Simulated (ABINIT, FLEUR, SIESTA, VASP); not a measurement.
## ZrO2: 4 runs at one level of theory

```xyz
12
Lattice="5.2600 0.0000 0.0000 0.0000 5.0680 0.0000 0.0000 0.0000 5.0770" Properties=species:S:1:pos:R:3 pbc="T T T"
Zr    2.7878    3.7148    1.2692
Zr    2.4722    1.3532    3.8077
Zr    0.1578    1.3532    1.2692
Zr    5.1022    3.7148    3.8077
O     3.8345    2.3465    2.5385
O     1.4255    2.7215    0.0000
O     1.2045    2.7215    2.5385
O     4.0555    2.3465    0.0000
O     4.5289    4.7234    2.0003
O     0.7311    0.3446    4.5388
O     1.8989    0.3446    2.0003
O     3.3611    4.7234    4.5388
```

Measurements of this composition are mostly on another form, of space group No. 14.

Alike in all runs: task single point; functional PBE; k mesh 5 × 5 × 5; occupations fermi-dirac, width 0.05 eV; no spin polarisation; no spin-orbit coupling. Pressure is positive in compression and, in plane waves, holds the error of the finite cutoff.

```
                                                                                   program and potentials  plane-wave cutoff (eV)         notes  pressure (GPa)  largest force (eV/Å)
                                                                               FLEUR, all-electron, FLAPW                       -             -               -                 0.241
                                                                                 ABINIT, JTH PAW PBE v2.0                     626             -            5.51                 0.242
                                                                     VASP, PBE PAW files O, Zr_sv, 520 eV                     520             -            6.53                 0.233
SIESTA, files PseudoDojo sr-pbe-0.4.1-standard, DZP (energy shift 0.003 Ry; two zetas on semicore shells)                       -  atomic basis           11.75                 0.283
```

Force on atom 1 (Zr), eV/Å:

| program and potentials | x | y | z |
| --- | --- | --- | --- |
| FLEUR, all-electron, FLAPW | -0.001 | 0.186 | 0.154 |
| ABINIT, JTH PAW PBE v2.0 | 0.002 | 0.189 | 0.151 |
| VASP, PBE PAW files O, Zr_sv, 520 eV | -0.003 | 0.175 | 0.154 |
| SIESTA, files PseudoDojo sr-pbe-0.4.1-standard, DZP (energy shift 0.003 Ry; two zetas on semicore shells) | -0.089 | 0.112 | 0.203 |

The pressure spans 5.51 (ABINIT, JTH PAW PBE v2.0) to 11.75 GPa (SIESTA, files PseudoDojo sr-pbe-0.4.1-standard, DZP (energy shift 0.003 Ry; two zetas on semicore shells)). Rows in atomic bases carry the error of their basis and grid, which can be large.

The functional is the same throughout but for its coding, so the spread measures potentials, basis and numerics; runs on potential files found faulty are left out.

Wall time of the runs with 12 atoms in the input: PBE single point in ABINIT, 14 min on one thread. They ran on various Arm Neoverse and Intel Xeon processors. Each time covers all that its run computed. The hosts were shared, so the times are rough.
